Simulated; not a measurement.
All numbers below come from DFT PBE, scalar-relativistic, plane waves, PAW. Settings: cutoff 420 eV, Γ-centred meshes spaced at most about 0.3 Å⁻¹ (2π included), Gaussian smearing. No spin polarisation.

Each guess is relaxed in cell and atoms at zero pressure, on a coarse mesh first where it starts far from rest and then on a converged one. The steps can't lower the symmetry of the start, but it can rise. Energies are static (0 K, no zero-point motion).

This guess for WCl6 isn't its lowest structure:

```cif
data_structure
_symmetry_space_group_name_H-M 'P 1'
_symmetry_Int_Tables_number 1
_cell_length_a 6.5740
_cell_length_b 6.5740
_cell_length_c 6.5740
_cell_angle_alpha 114.210
_cell_angle_beta 114.210
_cell_angle_gamma 100.359
_cell_volume 214.65
loop_
_atom_site_label
_atom_site_type_symbol
_atom_site_fract_x
_atom_site_fract_y
_atom_site_fract_z
_atom_site_occupancy
W1 W 0.00000 0.00000 0.00000 1
Cl1 Cl 0.00000 0.23781 0.23781 1
Cl2 Cl 0.00000 0.76219 0.76219 1
Cl3 Cl 0.23781 0.00000 0.23781 1
Cl4 Cl 0.76219 0.00000 0.76219 1
Cl5 Cl 0.50000 0.00000 0.50000 1
Cl6 Cl 0.00000 0.50000 0.50000 1
```

Q: Where does the relaxation end?

A: I4/mmm at 30.7 Å³/atom → I4/mmm at 47.9 Å³/atom. Conventional cell: a = 12.048 Å, c = 4.615 Å. Around W lie 4 Cl at 2.25 Å; Cl on a site of symmetry m2m is surrounded by 1 W at 2.25 Å; Cl on a site of symmetry mmm has 2 Cl at 2.31 Å.

Space group I4/mmm (No. 139). a = 12.048 Å, b = 12.048 Å, c = 4.615 Å, α = 90.00°, β = 90.00°, γ = 90.00°
```tsv
atom	site	symmetry	x	y	z
W	2a	4/mmm	0.0000	0.0000	0.0000
Cl	8i	m2m.	0.6866	0.5000	0.5000
Cl	4c	mmm.	0.0000	0.5000	0.0000
```

Q: How far does this end lie above the lowest form of WCl6 relaxed in the same way, and what is that form?

A: It lies 0.57 eV/atom above the lowest of the 6 forms computed, a structure that the Crystallography Open Database (COD) lists. Space group R-3 (No. 148), trigonal, a = 6.858 Å, c = 18.273 Å. Around W lie 6 Cl at 2.31 Å; around Cl lies 1 W at 2.31 Å. That form has 35.4 Å³/atom and a gap of 1.88 eV on its mesh; the guess's end has 0.19 eV. Counting Cl atoms around W (those within 1.25 times the shortest such distance or 1.15 times the sum of covalent radii), the guess's end has W 4 and the lowest form has W 6. The guess's end holds Cl–Cl chains (shortest 2.31 Å); in the lowest form the shortest Cl–Cl distance is 3.26 Å.

Weakly bound directions are ill-defined at this level, which has no dispersion term (R-3, I4/mmm), and this can change margins and order among such cells. These runs have no spin–orbit coupling, which can matter for W. Kohn–Sham gaps at this level usually fall short of measured ones. Some candidate types were left out of the draw beforehand, so a known form may be missing.

The relaxation ends in what is better described as square-planar WCl4 units with separate chlorine chains than as tungsten hexachloride. The lowest computed form instead keeps all six chlorines on tungsten, as expected for molecular WCl6. There W(VI) is formally d0, and its empty 5d orbitals accept density from six chloride ligands. Losing two W–Cl bonds per tungsten, with only weak Cl–Cl contacts in return, probably accounts for most of the 0.57 eV/atom penalty, which is large for a mere difference in molecular packing.

The Cl–Cl spacing of 2.31 Å is well beyond a normal single bond, and symmetry keeps it equal along the chain. A chain of neutral chlorine atoms has a half-filled σ band and should pair into Cl2 molecules, so this end is probably a symmetry-held stationary point rather than a true minimum. The same band filling makes the 0.19 eV gap weak evidence for a semiconductor. Whether a distortion would release Cl2 or return chlorine to tungsten remains open.
